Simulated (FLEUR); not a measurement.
# Au (Fm-3m) in FLEUR: a series of runs

Runs on Au. Level: PBE. Tasks: equation of state.

Program: FLEUR MaX-R8.1 (later development tree). These are calculated values, not measurements. Logs are shortened: lines on timing, memory, paths and dates and some standing lists are left out, and cuts for length are marked.

## 1. Starting point

The structure is cubic, space group Fm-3m (No. 225). Conventional cell: a = 4.070 Å, b = 4.070 Å, c = 4.070 Å, α = 90.00°, β = 90.00°, γ = 90.00°. Au (site symmetry m-3m) has 12 Au at 2.88 Å as nearest neighbours.

## 2. Equation of state, PBE, 15.84 Å³/atom (volume scaled by 0.94)

Input file inp.xml:

```xml
<?xml version="1.0" encoding="UTF-8" standalone="no"?>
<fleurInput fleurInputVersion="0.39">
   <comment>
      Au                                                                                                  
   </comment>
   <calculationSetup>
      <cutoffs Kmax="4.1" Gmax="12.7" GmaxXC="12.7" numbands="0"/>
      <scfLoop itmax="60" minDistance="0.00001" maxIterBroyd="15" imix="Anderson" alpha="0.05" precondParam="0.0" spinf="2.0" sdNocoIR="T"/>
      <coreElectrons ctail="T" frcor="F" kcrel="0" coretail_lmax="0"/>
      <xcFunctional name="pbe" relativisticCorrections="F"/>
      <magnetism jspins="1"/>
      <soc l_soc="F" theta="0.0" phi="0.0" spav="F"/>
      <expertModes spex="0" secvar="F"/>
      <geometryOptimization l_f="F" forcealpha="1.0" forcemix="BFGS" epsdisp="0.00001" epsforce="0.00001"/>
      <ldaU l_linMix="F" mixParam="0.05" spinf="1.0"/>
   </calculationSetup>
   <cell>
      <bzIntegration valenceElectrons="19.0" mode="hist" fermiSmearingEnergy="0.00183747">
         <kPointListSelection listName="default-1"/>
         <!-- k-points included here -->
         <xi:include xmlns:xi="http://www.w3.org/2001/XInclude" href="kpts.xml"> </xi:include>
      </bzIntegration>
      <!-- symmetry operations included here -->
      <xi:include xmlns:xi="http://www.w3.org/2001/XInclude" href="sym.xml"> </xi:include>
      <bulkLattice scale="0.9795861087">
         <bravaisMatrix>
            <row-1>    0.0000000000000000     3.8455926635609998     3.8455926635609998</row-1>
            <row-2>    3.8455926635609998     0.0000000000000000     3.8455926635609998</row-2>
            <row-3>    3.8455926635609998     3.8455926635609998     0.0000000000000000</row-3>
         </bravaisMatrix>
      </bulkLattice>
   </cell>
   <atomSpecies>
      <species name="Gold (Au)" element="Au" atomicNumber="79">
         <mtSphere radius="2.47" gridPoints="833" logIncrement="0.016"/>
         <atomicCutoffs lmax="10" lnonsphr="10"/>
         <electronConfig flipSpins="F">
            <coreConfig>(1s1/2) (2s1/2) (2p1/2) (2p3/2) (3s1/2) (3p1/2) (3p3/2) (4s1/2) (3d3/2) (3d5/2) (4p1/2) (4p3/2) (4d3/2) (4d5/2) (4f5/2) (4f7/2)</coreConfig>
            <valenceConfig>(5s1/2) (5p1/2) (5p3/2) (6s1/2) (5d3/2) (5d5/2)</valenceConfig>
            <stateOccupation state="(6s1/2)" spinUp="0.500000" spinDown="0.500000"/>
         </electronConfig>
         <energyParameters s="6" p="6" d="5" f="5"/>
         <lo type="SCLO" l="0" n="5" eDeriv="0"/>
         <lo type="SCLO" l="1" n="5" eDeriv="0"/>
         <lo type="SCLO" l="1" n="5" eDeriv="1"/>
         <lo type="SCLO" l="2" n="5" eDeriv="2"/>
         <lo type="SCLO" l="3" n="5" eDeriv="2"/>
      </species>
   </atomSpecies>
   <atomGroups>
      <atomGroup species="Gold (Au)">
         <relPos label="                   1">.0000000000 .0000000000 .0000000000</relPos>
         <force calculate="T" relaxXYZ="TTT"/>
      </atomGroup>
   </atomGroups>
   <output dos="F" band="F" slice="F">
      <checks vchk="F" cdinf="F"/>
      <bandDOS minEnergy="-.5*Htr" maxEnergy="0.5*Htr" sigma="0.015" storeEVData="T"/>
      <vacuumDOS vacdos="F" integ="F" star="F" nstars="0" locx1="0.0" locy1="0.0" locx2="0.0" locy2="0.0" nstm="0" tworkf="0.0"/>
      <unfoldingBand unfoldBand="F" supercellX="1" supercellY="1" supercellZ="1"/>
      <plotting iplot="0" polar="F">
         <plot TwoD="T" vec1="  1.0  0.0  0.0" vec2="  0.0  1.0  0.0" vec3="  0.0  0.0  1.0" zero="  0.0  0.0  0.0" file="plot"/>
      </plotting>
      <chargeDensitySlicing numkpt="0" minEigenval="0.0" maxEigenval="0.0" nnne="0" pallst="F"/>
      <specialOutput eonly="F"/>
      <moessbauerParams electricFieldGradient="T" isomerShift="T" coreHyperfine="T" valenceHyperfine="T"/>
      <magneticCircularDichroism mcd="F" energyLo="-10.0" energyUp="0.0"/>
   </output>
  <!-- We include the file relax.xml here to enable relaxations (see documentation) -->
  <xi:include xmlns:xi="http://www.w3.org/2001/XInclude" href="relax.xml"> <xi:fallback/> </xi:include>
</fleurInput>
```

Potentials or basis: all-electron, FLAPW.

Run with:

```bash
$ inpgen -f crystal.txt -profile fastHighL
$ # inp.xml edited to the form shown
$ fleur_MPI
```

The program printed:

```text
Welcome to FLEUR        (www.flapw.de)
      MaX-Release 8.1          (www.max-centre.eu)

 ========== k-point set info ==========
 Selected k-point list: default-1
 k-point list type: mesh
 11 x 11 x 11
 Number of k points: 56

 ------------Calculation Setup---------------------------
 Number of MPI-tasks      :            1
 Number of PE/node        :            1
 Number of OMP-threads    :            1
 Most efficient MPI parallelization for:
           1           2           4           7           8          14          28          56
 Additional eigenvalue parallelization possible
 Number of basis functions:          172
 Approximate size of matrices (H+S) per k-point:         0.000 GB
 --------------------------------------------------------
 Iteration:     1   Distance:      16.71677454 me/bohr^3
 Iteration:     2   Distance:      15.11270516 me/bohr^3
 Iteration:     3   Distance:       6.55624147 me/bohr^3
 Iteration:     4   Distance:       2.19556612 me/bohr^3
 Iteration:     5   Distance:       2.23711544 me/bohr^3
 Iteration:     6   Distance:       0.17443878 me/bohr^3
 Iteration:     7   Distance:       0.15476138 me/bohr^3
 Iteration:     8   Distance:       0.01816664 me/bohr^3
 Iteration:     9   Distance:       0.01215134 me/bohr^3
 Iteration:    10   Distance:       0.00199949 me/bohr^3
 Iteration:    11   Distance:       0.00007079 me/bohr^3
 Iteration:    12   Distance:       0.00009271 me/bohr^3
 Iteration:    13   Distance:       0.00000531 me/bohr^3

 ********************************************************************
 Run finished successfully
 Stop message:
   all done
 ********************************************************************
```

out.xml (last iteration):

```text
<iteration numberForCurrentRun="   13" overallNumber="   13">
         <energyParameters units="Htr">
            <atomicEP atomType="1" spin="1" branch="6s" branchLowest="-3.37" branchHighest="1.63" value="0.3132485167"/>
            <atomicEP atomType="1" spin="1" branch="6p" branchLowest="-1.56" branchHighest="2.58" value="0.4876809755"/>
            <atomicEP atomType="1" spin="1" branch="5d" branchLowest="-11.34" branchHighest="0.58" value="0.3606551992"/>
            <atomicEP atomType="1" spin="1" branch="5f" branchLowest="-2.38" branchHighest="2.67" value="0.7827544824"/>
            <loAtomicEP atomType="1" spin="1" branch="5s" branchLowest="-26.17" branchHighest="-3.37" value="-3.3731849904"/>
            <loAtomicEP atomType="1" spin="1" branch="5p" branchLowest="-19.42" branchHighest="-1.56" value="-1.6322793893"/>
            <loAtomicEP atomType="1" spin="1" branch="5p" branchLowest="-19.42" branchHighest="-1.56" value="-1.6322793893"/>
            <loAtomicEP atomType="1" spin="1" branch="5d" branchLowest="-11.34" branchHighest="0.58" value="0.3433379427"/>
            <loAtomicEP atomType="1" spin="1" branch="5f" branchLowest="-2.38" branchHighest="2.67" value="0.7827466318"/>
         </energyParameters>
         <eigenvalues>
            <eigenvaluesAt spin="1" ikpt="1" k_x="0.00000000" k_y="0.00000000" k_z="0.00000000">
                      -3.3738170690       -1.5820150315       -1.5820150315       -1.5820150315        0.1208030965
                       0.3252662892        0.3252662892        0.3252662892        0.3887680237        0.3887680237
                       1.0397289199        1.2019903564        1.2019903564        1.2019903564        1.3933377726
            </eigenvaluesAt>
            <eigenvaluesAt spin="1" ikpt="2" k_x="0.00000000" k_y="0.00000000" k_z="0.09090909">
                      -3.3737662159       -1.5828817368       -1.5821433934       -1.5821433934        0.1320799210
                       0.3214281413        0.3291975954        0.3291975954        0.3870173042        0.3870173042
                       1.0538095694        1.1434389247        1.2167732441        1.2167732441        1.4320595295
            </eigenvaluesAt>
            <eigenvaluesAt spin="1" ikpt="3" k_x="0.00000000" k_y="0.00000000" k_z="0.18181818">
                      -3.3736308888       -1.5852016601       -1.5824904131       -1.5824904131        0.1628317600
                       0.3150888363        0.3362734238        0.3362734238        0.3870072141        0.3870072141
                       1.0322327900        1.0868703669        1.2550409335        1.2550409335        1.3503210167
            </eigenvaluesAt>
            <eigenvaluesAt spin="1" ikpt="4" k_x="0.00000000" k_y="0.00000000" k_z="0.27272727">
                      -3.3734528418       -1.5882202088       -1.5829430708       -1.5829430708        0.1990105716
                       0.3242475953        0.3356741805        0.3356741805        0.3998798640        0.3998798640
                       0.9089316734        1.0797651581        1.2721804301        1.2721804301        1.3394706746
            </eigenvaluesAt>
         </eigenvalues>
         <bandgap value="0.1156753294" units="eV"/>
         <sumValenceSingleParticleEnergies value="-12.4860217442" units="Htr"/>
         <FermiEnergy value="0.5123512109" units="Htr"/>
         <valenceDensity>
            <mtCharges spin="1">
               <mtCharge atomType="1" total="17.4481821" s="2.4954951" p="6.3288069" d="8.5707130" f="0.0412334"/>
            </mtCharges>
            <spinDependentCharge spin="1" total="19.0000000" interstitial="1.5518179" mtSpheres="17.4481821"/>
            <totalCharge value="19.0000000000"/>
         </valenceDensity>
         <coreStates atomType="     1" atomicNumber=" 79" spin="1" kinEnergy="  21655.0929318910" eigValSum=" -11687.6271177565" lostElectrons=" 0.000197">
            <state n="1" l="0" j="0.5" energy="-2963.5077609350" weight="1.0000000000"/>
            <state n="2" l="0" j="0.5" energy="-521.9636085181" weight="1.0000000000"/>
            <state n="2" l="1" j="0.5" energy="-500.4257708974" weight="1.0000000000"/>
            <state n="2" l="1" j="1.5" energy="-432.9556277073" weight="2.0000000000"/>
            <state n="3" l="0" j="0.5" energy="-122.7311491184" weight="1.0000000000"/>
            <state n="3" l="1" j="0.5" energy="-113.0659488414" weight="1.0000000000"/>
[... 8 lines left out ...]
            <state n="4" l="3" j="2.5" energy="-2.4585301754" weight="3.0000000000"/>
            <state n="4" l="3" j="3.5" energy="-2.3183842255" weight="4.0000000000"/>
         </coreStates>
         <allElectronCharges>
            <spinDependentCharge spin="1" total="79.0000000" interstitial="1.5520104" mtSpheres="77.4479896"/>
            <totalCharge value="78.9999999987"/>
         </allElectronCharges>
         <moessbauerParams unitsHFF="kG" unitsIS="e/bohr^3" unitsEFG="Htr/bohr^2">
            <coreIsomerShift atomType="1" isTotal="2314858.02064">
               <shell n="1" l="0" isomerShift="1917397.52242"/>
               <shell n="2" l="0" isomerShift="287529.33402"/>
               <shell n="2" l="1" isomerShift="20715.23047"/>
               <shell n="3" l="0" isomerShift="65828.54286"/>
               <shell n="3" l="1" isomerShift="5316.43191"/>
               <shell n="4" l="0" isomerShift="16740.16343"/>
               <shell n="3" l="2" isomerShift="0.00218"/>
               <shell n="4" l="1" isomerShift="1330.79276"/>
               <shell n="4" l="2" isomerShift="0.00058"/>
               <shell n="4" l="3" isomerShift="0.00000"/>
            </coreIsomerShift>
            <isomerShift atomType="1" nucleusRadius="0.0001374" averageDensity="2318326.06961"/>
            <electricFieldGradient atomType="1" VXX="0.00000" VYY="0.00000" VZZ="0.00000" asymParam="0.00000">
            </electricFieldGradient>
         </moessbauerParams>
         <totalEnergy                                    value="   -19047.9241872058" units="Htr">
            <sumOfEigenvalues                            value="   -11700.1131395008">
               <coreElectrons value="-11687.6271177565"/>
               <valenceElectrons value="-12.4860217442"/>
            </sumOfEigenvalues>
            <densityCoulombPotentialIntegral value="-33111.0718258238"/>
            <densityEffectivePotentialIntegral value="-33589.5407512625"/>
            <chargeDenXCDenIntegral value="-365.5944606071"/>
            <FockExchangeEnergyValence value="0.0000000000"/>
            <FockExchangeEnergyCore value="0.0000000000"/>
            <atomTypeDependentContributions atomType="1">
               <electronNucleiInteractionDifferentMTs value="23972.6312699514"/>
               <MadelungTerm value="-43.5901554972"/>
            </atomTypeDependentContributions>
            <tkbTimesEntropy value="0.0000836205"/>
            <freeEnergy value="-19047.9242708264"/>
            <extrapolationTo0K value="-19047.9242290161"/>
         </totalEnergy>
         <densityConvergence units="me/bohr^3">
            <chargeDensity spin="1" distance="0.0000053088"/>
         </densityConvergence>
      </iteration>
```

Run time: 12 s. Hardware: 1 thread of Arm Neoverse V1, shared host; peak memory 0.06 GiB.

What came out:

```
Free energy                                           : -518320.4245 eV
Band gap on the k mesh                                : none (metal or under the smearing width)
Valence electrons inside the program's atomic spheres : Au 17.45 (radii Au 2.47 bohr)
```

## 3. Equation of state, PBE, 16.18 Å³/atom (volume scaled by 0.96)

inp.xml: that of step 2 with these lines changed.

```diff
@@ -24,3 +24,3 @@
       <xi:include xmlns:xi="http://www.w3.org/2001/XInclude" href="sym.xml"> </xi:include>
-      <bulkLattice scale="0.9795861087">
+      <bulkLattice scale="0.9864848297">
          <bravaisMatrix>
```

Potentials or basis: all-electron, FLAPW.

Run with:

```bash
$ inpgen -f crystal.txt -profile fastHighL
$ # inp.xml edited to the form shown
$ fleur_MPI
```

Wall time 13 s (1 thread of Arm Neoverse V1, shared host); peak memory 0.06 GiB.

It converged, with:

```yaml
Free_energy: -518320.4723 eV
Band_gap_on_the_k_mesh: none (metal or under the smearing width)
Valence_electrons_inside_the_program's_atomic_spheres: Au 17.42 (radii Au 2.47 bohr)
```

## 4. Equation of state, PBE, 16.85 Å³/atom

inp.xml: that of step 3 with these lines changed.

```diff
@@ -24,3 +24,3 @@
       <xi:include xmlns:xi="http://www.w3.org/2001/XInclude" href="sym.xml"> </xi:include>
-      <bulkLattice scale="0.9864848297">
+      <bulkLattice scale="1.0000000000">
          <bravaisMatrix>
```

Run with:

```bash
$ inpgen -f crystal.txt -profile fastHighL
$ # inp.xml edited to the form shown
$ fleur_MPI
```

Run time: 13 s. Hardware: 1 thread of Arm Neoverse V1, shared host; peak memory 0.06 GiB.

Results (log left out):

| Property | Result |
| --- | --- |
| Free energy | -518320.5363 eV |
| Band gap on the k mesh | none (metal or under the smearing width) |
| Valence electrons inside the program's atomic spheres | Au 17.36 (radii Au 2.47 bohr) |

## 5. Equation of state, PBE, 17.53 Å³/atom (volume scaled by 1.04)

inp.xml: that of step 4 with these lines changed.

```diff
@@ -24,3 +24,3 @@
       <xi:include xmlns:xi="http://www.w3.org/2001/XInclude" href="sym.xml"> </xi:include>
-      <bulkLattice scale="1.0000000000">
+      <bulkLattice scale="1.0131594038">
          <bravaisMatrix>
```

Run with:

```bash
$ inpgen -f crystal.txt -profile fastHighL
$ # inp.xml edited to the form shown
$ fleur_MPI
```

It took 14 s on 1 thread of Arm Neoverse V1, shared host; peak memory 0.06 GiB.

Results (log left out):

- Free energy: -518320.5663 eV
- Band gap on the k mesh: none (metal or under the smearing width)
- Valence electrons inside the program's atomic spheres: Au 17.32 (radii Au 2.47 bohr)

## 6. Equation of state, PBE, 17.87 Å³/atom (volume scaled by 1.06)

inp.xml: that of step 5 with these lines changed.

```diff
@@ -24,3 +24,3 @@
       <xi:include xmlns:xi="http://www.w3.org/2001/XInclude" href="sym.xml"> </xi:include>
-      <bulkLattice scale="1.0131594038">
+      <bulkLattice scale="1.0196128224">
          <bravaisMatrix>
```

Potentials or basis: all-electron, FLAPW.

Run with:

```bash
$ inpgen -f crystal.txt -profile fastHighL
$ # inp.xml edited to the form shown
$ fleur_MPI
```

It took 14 s on 1 thread of Arm Neoverse V1, shared host; peak memory 0.06 GiB.

It converged, with:

```
Free energy                                           : -518320.5709 eV
Band gap on the k mesh                                : none (metal or under the smearing width)
Valence electrons inside the program's atomic spheres : Au 17.30 (radii Au 2.47 bohr)
```

## 7. Equation of state, PBE

Potentials or basis: all-electron, FLAPW.

This step only gathers the single runs of the series.

Results:

```
Equilibrium volume : 17.96 Å³/atom (rough: see the caveat)
Bulk modulus       : 143 GPa (rough)
```

Energy against volume, from the lowest point:
```csv
volume (Å³/atom),energy (meV/atom)
15.843,146.37
16.181,98.57
16.855,34.60
17.529,4.54
17.866,0.00
```

Caveat: the minimum lies near or beyond the end of the volumes run.
